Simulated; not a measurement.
How the functional moves the response of ZnF₂ (P4_2/mnm) (LDA, PBEsol and r²SCAN)

```
CELL_PARAMETERS angstrom
4.63067 0.00000 0.00000
0.00000 4.63067 0.00000
0.00000 0.00000 3.08798
ATOMIC_POSITIONS crystal
Zn 0.00000 0.00000 0.00000
Zn 0.50000 0.50000 0.50000
F 0.30327 0.30327 0.00000
F 0.19673 0.80327 0.50000
F 0.69673 0.69673 0.00000
F 0.80327 0.19673 0.50000
```

This cell (11.04 Å³ an atom) was relaxed by PAW under LDA, and each functional gets its own cell relaxed so. Quantity: harmonic phonons by finite displacements (no LO-TO term; negative means unstable), on a 1×1×1 q mesh.

Runs: (1) LDA, all-electron LAPW, scalar-relativistic; k mesh 4×4×6, fixed occupations, basis error target 0.5 meV/atom. (2) PBEsol, all-electron LAPW, scalar-relativistic; k mesh 4×4×6, fixed occupations, basis error target 1 meV/atom. (3) r²SCAN, all-electron LAPW, scalar-relativistic; k mesh 4×4×6, fixed occupations, basis error target 1 meV/atom.

Under LDA: highest mode = 533 cm⁻¹, lowest optical at Γ = 48.3 cm⁻¹.

Which way does PBEsol move the volume, and by how much?

a = 4.717, c = 3.129 Å, 11.60 Å³ an atom: 5.1 % larger.

What does PBEsol give for these quantities?

```tsv
quantity	LDA	PBEsol	change
highest mode	533 cm⁻¹	503 cm⁻¹	-6 %
lowest optical at Γ	48.3 cm⁻¹	62.6 cm⁻¹	+30 %
```

Which way does r²SCAN move the volume, and by how much?

a = 4.703, c = 3.127 Å, 11.53 Å³ an atom: 4.5 % larger.

What does r²SCAN give for these quantities?

| quantity | LDA | r²SCAN | change |
| --- | --- | --- | --- |
| highest mode | 533 cm⁻¹ | 522 cm⁻¹ | -2 % |
| lowest optical at Γ | 48.3 cm⁻¹ | 59.2 cm⁻¹ | +23 % |

Known limits: zone-boundary modes aren't tested.

Wall times, where recorded: PBEsol phonon run, 2.6 min on 2 threads of Intel Xeon Platinum 8488C (Sapphire Rapids); LDA phonon run, 5.7 min on 2 threads of Arm Neoverse V1; r2SCAN phonon run, 6 min on 2 threads of Arm Neoverse V1. Launch command: `dft run input.yaml --threads 2 --pin off --max-ram 6144MiB --backend cpu --events-out ev --progress --plain --runs-dir out`. This isn't a like-for-like benchmark. The hosts were shared, so the times are rough. The program was a development build.
